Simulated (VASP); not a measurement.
Values are calculated unless marked as measured or tabulated.
# Can a plain input be trusted? Relaxation of the atoms, 10 materials

Plain means here: program defaults. The error is the difference from a run with the tightest settings of the same material. Wanted: energy within 1 meV/atom; two shortest distances of each atom within 0.01 Å. Functional: PBE.

| Material | Energy: error (meV/atom) | Two shortest distances of each atom: error (Å) | Worst error over its tolerance |
|---|---|---|---|
| MgS (P1) | 0.0 | 0.001 | 0.13 |
| SiH₃I (molecule in box) | 0.1 | 0.009 | 0.86 |
| TiS₂ (P1) | 0.5 | 0.025 | 2.5 |
| Zr (slab) | 0.3 | 0.029 | 2.9 |
| CdSe (P1) | 0.1 | 0.010 | 1.04 |
| Ge₂Sb₂Te₅ (P1) | 0.1 | 0.013 | 1.3 |
| Nb (slab) | 0.2 | 0.018 | 1.8 |
| GaSb (P1) | 0.4 | 0.004 | 0.42 |
| GaN (P1) | 0.1 | 0.008 | 0.76 |
| SnSe (P1) | 0.2 | 0.011 | 1.1 |

6 of the 10 plain inputs miss the tolerance; the largest miss is Zr (slab), at 2.9 times it.

Space groups are those of the cells as run; some cells were distorted on purpose.

Cost: 10 timed runs behind this (PBE relaxation; inputs of 5 to 9 atoms) took 11 to 69 min of wall time each (median 30 min), on 4 to 8 MPI ranks of various AMD EPYC and Intel Xeon processors. Launch command of the longest: `mpirun -np 4 vasp_std > vasp.out`. The hosts were shared, so the times are rough.
